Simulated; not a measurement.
# SnS (Cmcm): a series of runs

One crystal, SnS, is run at these levels: PBEsol; tasks: band structure.

Everything below comes from runs of the program. Logs are shortened: lines on timing, memory, paths and dates and some standing lists are left out, and cuts for length are marked.

### 1 The structure

Symmetry: Cmcm, No. 63, orthorhombic system. Conventional cell: a = 4.148 Å, b = 11.480 Å, c = 4.177 Å, α = 90.00°, β = 90.00°, γ = 90.00°. Sn (site symmetry m2m) is surrounded by 5 S at 2.63 to 2.96 Å. Around S (site symmetry m2m) lie 5 Sn at 2.63 to 2.96 Å.

Measurements of this composition are mostly on another form, of space group No. 62.

### 2 Band structure, PBEsol

input.yaml reads:

```yaml
crystal:
  lattice:
    - [2.074, -5.74, 0.0]
    - [2.074, 5.74, 0.0]
    - [0.0, 0.0, 4.177]
  atoms:
    - { symbol: Sn, position: [0.12, 0.88, 0.75] }
    - { symbol: Sn, position: [0.88, 0.12, 0.25] }
    - { symbol: S, position: [0.349, 0.651, 0.75] }
    - { symbol: S, position: [0.651, 0.349, 0.25] }
kpoints:
  mp_grid: { grid: [7, 7, 7] }
  band_path:
    path:
      - [0.0, 0.0, 0.0]
      - [0.2826387658, 0.2826387658, 0.0]
      - [0.0, 0.5, 0.0]
      - [0.0, 0.5, 0.5]
      - [0.2826387658, 0.2826387658, 0.5]
      - [0.0, 0.0, 0.5]
      - [0.0, 0.0, 0.0]
      - [-0.5, 0.5, 0.0]
    npoints: 6
scf:
  occupations: { method: fermi_dirac, width: 0.05 }
hamiltonian:
  xc: pbesol
  pseudopotentials: { kind: all_electron, lapw: { basis_error: 0.002 } }
output:
  forces: true
  stress: true
  eigenvalues: true
```

Potentials or basis: all-electron LAPW, scalar-relativistic.

Run with:

```sh
dft run input.yaml --threads 2 --pin off --max-ram 8192MiB --backend cpu --events-out ev --progress --plain --runs-dir out
```

Standard output:

```text
Warning: RAYON_NUM_THREADS=2 ignored (pool sized by the plan → 2); use --threads N
LAPW: plane waves up to 7.356 Å⁻¹, error target 2.0e-3 eV per atom; small_component_spin mean_spin; S in spheres of 1.149 Å, 14 of its electrons in bands, Dirac shells []; Sn in spheres of 1.480 Å, 22 of its electrons in bands, Dirac shells [] (how accurate: hamiltonian.pseudopotentials.lapw.basis_error, Limitations)
Engine: dft, x86_64-unknown-linux-gnu
Pseudopotentials: kind: all_electron
Pseudopotential: Sn, LAPW, valence charge 22, lapw/all_electron/scalar/gaussian/Sn, Koelling and Harmon's equation, gaussian nucleus
Pseudopotential: S, LAPW, valence charge 14, lapw/all_electron/scalar/gaussian/S, Koelling and Harmon's equation, gaussian nucleus
Functional definition: PBEsol
  exchange = pbesol_x
  correlation = pbesol_c
Crystal: 4 atoms, lattice volume = 99.452 Å³
Basis set: ecut = 206.1659451759862 eV, 653 PW (Γ), FFT grids on a1+a2, a2, a3, exchange–correlation at level 2
Bands: 44, of which v1, the nominal top of the filled ones, is band 36 counted from 1 (35 counted from 0)
Symmetry: 8 space group operations
Space group: Cmcm (ITA 63), of the structure as read, at distance tolerance 4.6e-5 Å
k-points: 64 of 343
Non-local potential: Sn, projectors of the file, none
Non-local potential: S, projectors of the file, none
Initial density: superposition of atomic densities (chi_scale 0.1, normalization cell, long waves kept (reshape's long-wave potential 0.05 eV rms))
Initial wavefunctions: plane waves of lowest kinetic energy (no species holds an atomic orbital)
Functional: x = pbesol(κ = 0.804, μ = 0.12345679012345678), c = pbesol(β = 0.046)
iter 1 solved again at ethr=3.06e-3 eV; its pass at ethr=1.00e-1 eV (dr2=2.20e0 eV) is discarded
SCF iter   1: F=—  HF=-357723.571723 eV  |F-HF|=—  |Δ(HF+E_count)|=         —  Δρ=3.15e-2  dr2=2.20e0  ethr=3.06e-3  ⟨swp⟩=2.0  Hψ=18240  notcnv=0
preconditioner: auto → Resta (q_TF=auto, 2.585 Å⁻¹)  ε∞=2.9  [insulator: Δε(μ)=0.950 eV  Ē_g=17.269 eV  σ=0.050 eV  W_gap=1.00  n_scr=26 (ndim 8)  ℏωp=23.5 eV  f_vac=0.000  D(μ)=0.00/eV (n_scr^D=0)  ε∞_Penn≈2.9]
iter 2 solved again at ethr=1.87e-4 eV; its pass at ethr=3.06e-3 eV (dr2=1.35e-1 eV) is discarded
SCF iter   2: F=—  HF=-357722.895302 eV  |F-HF|=—  |Δ(HF+E_count)|=   6.76e-1  Δρ=1.00e-2  dr2=1.34e-1  ethr=1.87e-4  ⟨swp⟩=2.0  Hψ=14570  notcnv=0
SCF iter   3: F=—  HF=-357722.873823 eV  |F-HF|=—  |Δ(HF+E_count)|=         —  Δρ=5.67e-3  dr2=4.71e-2  ethr=1.87e-4  ⟨swp⟩=2.0  Hψ=8013  notcnv=0
the basis was enlarged: its passes take 230.2 KiB over the memory plan, 2 of 2 planned eigensolver slots
SCF iter   4: F=—  HF=-357722.871608 eV  |F-HF|=—  |Δ(HF+E_count)|=   2.21e-3  Δρ=9.85e-4  dr2=1.52e-3  ethr=6.55e-5  ⟨swp⟩=2.0  Hψ=8487  notcnv=0
SCF iter   5: F=—  HF=-357722.870834 eV  |F-HF|=—  |Δ(HF+E_count)|=   7.74e-4  Δρ=3.00e-4  dr2=7.79e-5  ethr=2.11e-6  ⟨swp⟩=2.0  Hψ=8012  notcnv=0
SCF iter   6: F=—  HF=-357722.870862 eV  |F-HF|=—  |Δ(HF+E_count)|=   2.77e-5  Δρ=8.79e-5  dr2=8.75e-6  ethr=1.08e-7  ⟨swp⟩=3.0  Hψ=8181  notcnv=0
SCF iter   7: F=—  HF=-357722.870868 eV  |F-HF|=—  |Δ(HF+E_count)|=   6.57e-6  Δρ=1.68e-5  dr2=3.45e-7  ethr=1.22e-8  ⟨swp⟩=3.0  Hψ=8305  notcnv=0
SCF iter   8: F=—  HF=-357722.870869 eV  |F-HF|=—  |Δ(HF+E_count)|=   1.20e-7  Δρ=6.04e-6  dr2=6.83e-8  ethr=4.80e-10  ⟨swp⟩=3.0  Hψ=8404  notcnv=0
SCF iter   9: F=-357722.870869 eV  HF=-357722.870869 eV  |F-HF|=4.71e-9  |Δ(HF+E_count)|=   4.09e-8  Δρ=2.01e-6  dr2=3.91e-9  ethr=9.48e-11  ⟨swp⟩=2.3  Hψ=8043  notcnv=0
SCF 1 converged in 9 iterations: F = -357722.870869 eV  dr2 = 3.91e-9
NSCF: frozen V_eff on 43 k-points
SCF converged after 9 iterations
Free energy (F): -357722.870869 eV
Harris-Foulkes:  -357722.870869 eV  (|F-HF|=4.71e-9)
Internal energy: -357722.870860 eV  (E = F + TS)
E sigma→0 (E₀):  -357722.870864 eV
Entropy (-TS):   -0.000009 eV (-0.002 meV/atom)
Fermi energy:    10.021748 eV
--- Per-component energies (eV) ---
  E_band       = -3984.282046
  E_kinetic    = 375157.910528
  E_xc         = -10202.410291
  E_electrostatic = -722678.371097  (all electrons and nuclei)
  E_smearing   = -0.000009  (= −TS)
  E_closure    = 0.000000  (closes the sum)
  E_atoms      = -357703.922595  (free atoms, spherical and without spin; not in F)
  Σ components = -357722.870869   (vs F -357722.870869, Δ=0.00e0)
  Basis errors (estimates in eV, not in F): energy 8.6e-4 per atom: plane waves 7.9e-4 (4.5e-4 summed), levels above the bands 7.8e-59, relativity 5.0e-8, radial functions 6.9e-5, core shells 8.7e-9; eigenvalues (radial functions only) 1.1e-5; not estimated: angular momenta, meshes, grids; target (lapw.basis_error) 2.0e-3; muffin-tin radii S 1.149 Å, Sn 1.480 Å
--- Forces (eV/Å), atoms counted from 1 ---
  atom   1  Sn     0.00000000    -0.49245646     0.00000000
  atom   2  Sn     0.00000000     0.49245646     0.00000000
  atom   3  S      0.00000000     0.09249599     0.00000000
  atom   4  S      0.00000000    -0.09249599     0.00000000
  max |Σ_I F_I| component: 0.00e0 eV/Å
--- Stress (GPa, compression-positive) ---
       -4.772614       0.000000       0.000000
        0.000000      -3.297558       0.000000
        0.000000       0.000000      -4.806246
  P = ⅓ Tr σ = -4.2921 GPa (-42.921 kbar)
--- Band table (eV; the first three rows and the last of 64) ---
  k-point 0: bands = ["-195.1448", "-195.1448", "-140.2079", "-140.2079", "-140.2034", "-140.2034", "-140.2030", "-140.2030", "-119.3809", "-119.3809", "-75.2361", "-75.2361", "-75.2321", "-75.2317", "-75.1762", "-75.1755", "-11.5619", "-11.5613", "-11.5435", "-11.5396", "-11.5341", "-11.5263", "-11.5013", "-11.5012", "-11.4936", "-11.4565", "-3.7405", "-2.0308", "3.7848", "4.0419", "5.1949", "6.1945", "6.6322", "7.4785", "7.9637", "9.1193", "13.3974", "13.5235", "13.6830", "14.0186", "14.7545", "15.3503", "15.3593", "15.9176"]
  k-point 1: bands = ["-195.1448", "-195.1448", "-140.2079", "-140.2079", "-140.2034", "-140.2034", "-140.2030", "-140.2030", "-119.3809", "-119.3809", "-75.2361", "-75.2361", "-75.2321", "-75.2318", "-75.1761", "-75.1756", "-11.5602", "-11.5572", "-11.5445", "-11.5417", "-11.5370", "-11.5211", "-11.5018", "-11.4997", "-11.4930", "-11.4603", "-3.6306", "-2.0469", "3.3921", "3.9808", "5.0465", "6.5209", "6.7714", "7.5926", "8.1981", "8.9757", "12.9195", "12.9853", "13.6559", "13.9906", "14.2261", "14.5113", "15.4341", "16.6235"]
  k-point 2: bands = ["-195.1448", "-195.1448", "-140.2079", "-140.2079", "-140.2034", "-140.2034", "-140.2030", "-140.2030", "-119.3809", "-119.3809", "-75.2361", "-75.2361", "-75.2320", "-75.2318", "-75.1760", "-75.1756", "-11.5568", "-11.5530", "-11.5461", "-11.5429", "-11.5382", "-11.5099", "-11.5047", "-11.4965", "-11.4920", "-11.4701", "-3.3205", "-2.1498", "2.8095", "3.5309", "5.1807", "6.8542", "7.1584", "7.8581", "8.7147", "8.7680", "11.9025", "12.0285", "12.1628", "13.0996", "14.5151", "14.8685", "15.8986", "17.6794"]
  k-point 63: bands = ["-195.1448", "-195.1448", "-140.2079", "-140.2079", "-140.2034", "-140.2034", "-140.2030", "-140.2030", "-119.3809", "-119.3809", "-75.2361", "-75.2361", "-75.2320", "-75.2319", "-75.1759", "-75.1758", "-11.5563", "-11.5518", "-11.5464", "-11.5432", "-11.5296", "-11.5231", "-11.4998", "-11.4928", "-11.4830", "-11.4768", "-2.7548", "-2.4524", "1.9376", "2.4126", "7.4521", "7.5053", "7.9004", "7.9906", "8.5203", "9.0310", "10.9411", "11.8474", "12.0107", "12.4736", "12.6567", "13.3996", "17.3061", "17.4567"]
```

It took 48 s on 2 threads of Intel Xeon at 2.50GHz (Skylake/Cascade Lake), shared host; peak memory 0.52 GiB.

Results:

```yaml
Free_energy: -357722.8709 eV
Pressure: -4.3 GPa
Largest_force: 0.492 eV/Å
Band_gap_on_the_k_mesh: 0.79 eV, indirect (least direct gap 0.91 eV)
Band_gap_along_the_path: 0.59 eV, indirect (least direct gap 1.10 eV)
```

Forces in eV/Å, atoms in the order of the input:
```
Sn   0.000 -0.492  0.000
Sn   0.000  0.492  0.000
S    0.000  0.092  0.000
S    0.000 -0.092  0.000
```

Levels at the corners of the path, in eV from the valence-band top:
| point | band 34 | band 35 | band 36 | band 37 | band 38 | band 39 |
| --- | --- | --- | --- | --- | --- | --- |
| Γ | -2.16 | -1.67 | -0.51 | 3.76 | 3.89 | 4.05 |
| X | -1.74 | -1.28 | 0.00 | 1.23 | 1.25 | 1.95 |
| S | -1.73 | -0.77 | -0.17 | 1.43 | 1.46 | 1.50 |
| R | -3.67 | -1.68 | -1.68 | 2.58 | 2.58 | 4.46 |
| A | -3.06 | -1.77 | -1.77 | 2.47 | 2.47 | 4.68 |
| Z | -1.76 | -0.36 | -0.36 | 1.21 | 1.21 | 1.99 |
| Γ | -2.16 | -1.67 | -0.51 | 3.76 | 3.89 | 4.05 |
| Y | -1.93 | -1.65 | -0.58 | 0.59 | 3.36 | 3.91 |

Caveat: spin-orbit coupling is left out, which moves the levels of the heavy elements; the mesh misses the band edges, which the band path finds closer together; the cell was measured hot, at 905 K.

### 3 Band structure, PBEsol

Edit input.yaml of step 2 so:

```diff
@@ -27,3 +27,6 @@
   xc: pbesol
-  pseudopotentials: { kind: all_electron, lapw: { basis_error: 0.002 } }
+  pseudopotentials:
+    kind: all_electron
+    lapw: { basis_error: 0.002 }
+    relativity: none
 output:
```

Potentials or basis: all-electron LAPW, non-relativistic.

Run with:

```sh
dft run input.yaml --threads 2 --pin off --max-ram 8192MiB --backend cpu --events-out ev --progress --plain --runs-dir out
```

Standard output:

```text
Warning: RAYON_NUM_THREADS=2 ignored (pool sized by the plan → 2); use --threads N
LAPW: plane waves up to 7.352 Å⁻¹, error target 2.0e-3 eV per atom; S in spheres of 1.149 Å, 14 of its electrons in bands, Dirac shells []; Sn in spheres of 1.480 Å, 22 of its electrons in bands, Dirac shells [] (how accurate: hamiltonian.pseudopotentials.lapw.basis_error, Limitations)
[... 2 set-up lines as earlier in the session ...]
Pseudopotential: Sn, LAPW, valence charge 22, lapw/all_electron/none/Sn, Schrödinger's equation, point nucleus
Pseudopotential: S, LAPW, valence charge 14, lapw/all_electron/none/S, Schrödinger's equation, point nucleus
[... 3 set-up lines as earlier in the session ...]
[... 42 lines left out ...]
--- Forces (eV/Å), atoms counted from 1 ---
  atom   1  Sn     0.00000000    -0.39439542     0.00000000
  atom   2  Sn     0.00000000     0.39439542     0.00000000
  atom   3  S      0.00000000     0.14829513     0.00000000
  atom   4  S      0.00000000    -0.14829513     0.00000000
  max |Σ_I F_I| component: 0.00e0 eV/Å
--- Stress (GPa, compression-positive) ---
       -4.558322       0.000000       0.000000
        0.000000      -3.345123       0.000000
        0.000000       0.000000      -5.059619
  P = ⅓ Tr σ = -4.3210 GPa (-43.210 kbar)
--- Band table (eV; the first three rows and the last of 64) ---
  k-point 0: bands = ["-193.7637", "-193.7637", "-140.0903", "-140.0903", "-140.0894", "-140.0894", "-140.0882", "-140.0882", "-109.3001", "-109.3000", "-72.8984", "-72.8984", "-72.8912", "-72.8908", "-72.8266", "-72.8258", "-12.7548", "-12.7512", "-12.7353", "-12.7304", "-12.7235", "-12.7047", "-12.6907", "-12.6840", "-12.6838", "-12.6471", "-3.4724", "-1.8173", "4.5183", "4.6378", "5.6983", "6.2878", "6.7168", "7.5841", "8.0614", "9.4736", "13.3970", "13.6984", "13.8203", "14.1769", "14.9734", "15.5652", "15.6242", "15.9395"]
  k-point 1: bands = ["-193.7637", "-193.7637", "-140.0903", "-140.0903", "-140.0894", "-140.0894", "-140.0882", "-140.0882", "-109.3001", "-109.3000", "-72.8984", "-72.8984", "-72.8912", "-72.8908", "-72.8266", "-72.8259", "-12.7532", "-12.7488", "-12.7368", "-12.7325", "-12.7232", "-12.7005", "-12.6896", "-12.6848", "-12.6835", "-12.6502", "-3.3664", "-1.8373", "4.1475", "4.5914", "5.3470", "6.6764", "6.8538", "7.6934", "8.3621", "9.3705", "13.0423", "13.1471", "13.8750", "14.1486", "14.2543", "14.6928", "15.6458", "16.7228"]
  k-point 2: bands = ["-193.7637", "-193.7637", "-140.0903", "-140.0903", "-140.0894", "-140.0894", "-140.0882", "-140.0882", "-109.3001", "-109.3000", "-72.8984", "-72.8984", "-72.8911", "-72.8909", "-72.8265", "-72.8260", "-12.7496", "-12.7454", "-12.7400", "-12.7371", "-12.7182", "-12.6908", "-12.6883", "-12.6872", "-12.6830", "-12.6582", "-3.0683", "-1.9454", "3.4995", "4.2555", "5.2887", "6.9779", "7.2344", "7.9442", "8.9637", "9.2545", "12.0558", "12.1855", "12.4149", "13.2634", "14.7502", "14.9968", "15.9929", "17.8076"]
  k-point 63: bands = ["-193.7637", "-193.7637", "-140.0903", "-140.0903", "-140.0894", "-140.0894", "-140.0882", "-140.0882", "-109.3001", "-109.3000", "-72.8984", "-72.8984", "-72.8911", "-72.8910", "-72.8263", "-72.8262", "-12.7471", "-12.7431", "-12.7405", "-12.7377", "-12.7128", "-12.7061", "-12.6894", "-12.6834", "-12.6685", "-12.6632", "-2.5351", "-2.2469", "2.5771", "3.0219", "7.5265", "7.6172", "7.9903", "8.0596", "8.8240", "9.3331", "11.4524", "12.1870", "12.3882", "12.6480", "12.8500", "13.6325", "17.3180", "17.4537"]
```

bands.tsv:

```text
# k_distance	band_0	band_1	band_2	band_3	band_4	band_5	band_6	band_7	band_8	band_9	band_10	band_11	band_12	band_13	band_14	band_15	band_16	band_17	band_18	band_19	band_20	band_21	band_22	band_23	band_24	band_25	band_26	band_27	band_28	band_29	band_30	band_31	band_32	band_33	band_34	band_35	band_36	band_37	band_38	band_39	band_40	band_41	band_42	band_43
[... 55 lines left out ...]
4.346006	-204.267006	-204.267005	-150.593549	-150.593541	-150.592664	-150.592661	-150.591526	-150.591526	-119.803375	-119.803318	-83.401712	-83.401626	-83.394459	-83.394085	-83.329877	-83.329175	-23.262320	-23.250486	-23.242649	-23.229641	-23.216417	-23.204254	-23.201510	-23.191843	-23.176621	-23.161146	-13.723590	-12.705334	-7.354459	-4.833999	-4.155482	-3.842487	-2.962188	-2.417838	-2.227210	-1.215962	0.054086	2.662191	3.022552	3.602409	4.109682	4.338164	5.794935	6.478445
```

Run time: 44 s. Hardware: 2 threads of Intel Xeon at 2.50GHz (Skylake/Cascade Lake), shared host; peak memory 0.52 GiB.

Results:

| Quantity | Value |
| --- | --- |
| Free energy | -349389.3543 eV |
| Pressure | -4.3 GPa |
| Largest force | 0.394 eV/Å |
| Band gap on the k mesh | 0.19 eV, indirect (least direct gap 0.48 eV) |
| Band gap along the path | 0.15 eV, indirect (least direct gap 0.63 eV) |

Forces on the atoms (eV/Å):
```
Sn   0.000 -0.394  0.000
Sn   0.000  0.394  0.000
S    0.000  0.148  0.000
S    0.000 -0.148  0.000
```

Levels at the corners of the path, in eV from the valence-band top:
```tsv
point	band 34	band 35	band 36	band 37	band 38	band 39
Γ	-2.82	-2.35	-0.93	2.99	3.29	3.41
X	-2.42	-1.81	0.00	0.63	0.65	1.53
S	-2.43	-1.29	-0.19	0.83	0.85	0.90
R	-4.33	-2.18	-2.18	1.97	1.97	3.85
A	-3.66	-2.24	-2.24	1.87	1.87	4.02
Z	-2.47	-0.69	-0.69	0.61	0.61	1.38
Γ	-2.82	-2.35	-0.93	2.99	3.29	3.41
Y	-2.32	-2.13	-1.12	0.15	2.76	3.12
```

Caveat: relativity is left out, which matters for the heavier elements; spin-orbit coupling is left out, which moves the levels of the heavy elements; the cell was measured hot, at 905 K.
